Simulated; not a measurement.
## Two states of FeCO3

```
CELL_PARAMETERS angstrom
2.26538 1.30792 4.49835
-2.26538 1.30792 4.49835
0.00000 -2.61584 4.49835
ATOMIC_POSITIONS crystal
Fe 0.00000 0.00000 0.00000
Fe 0.50000 0.50000 0.50000
C 0.25000 0.25000 0.25000
C 0.75000 0.75000 0.75000
O 0.52800 0.97200 0.25000
O 0.25000 0.52800 0.97200
O 0.97200 0.25000 0.52800
O 0.47200 0.02800 0.75000
O 0.75000 0.47200 0.02800
O 0.02800 0.75000 0.47200
```

Level: PBE, with U_eff = 4.6 eV on Fe d (atomic projectors); 420 eV; 5×5×5 Γ-centred mesh; gaussian occupations (width 0.0116 eV); the program, fixed geometry.

State A: Fe1 up, Fe2 up (collinear spin). State B: Fe1 up, Fe2 down (collinear spin).

Problem. Which state is lower, and how do they differ?

Solution. State B is lower by 4.7 meV an atom at zero smearing.

| state | free energy (meV/atom) | largest moment in a small sphere (μB) | net moment (μB/cell) | gap on mesh (eV) | pressure (GPa) | largest force (eV/Å) |
| --- | --- | --- | --- | --- | --- | --- |
| A | 4.7 | 3.35 | 8.00 | 2.50 | 48.9 | 0.65 |
| B | 0.0 | 3.32 | 0.00 | 2.76 | 48.4 | 0.68 |

Origin: a database entry at a rescaled volume. Caveats: atoms or cell far from equilibrium; gaps of Fe, Co and Ni magnets come out low on these datasets; the state breaks the symmetry of the cell; an odd or shifted mesh can miss the band edges, so this level's true gap may be smaller.

Cost: of two timed runs behind this (inputs of 10 atoms), the shorter took 1.8 min of wall time and the longer 1.9 min, on 2 threads (processor not recorded). The program was a development build.
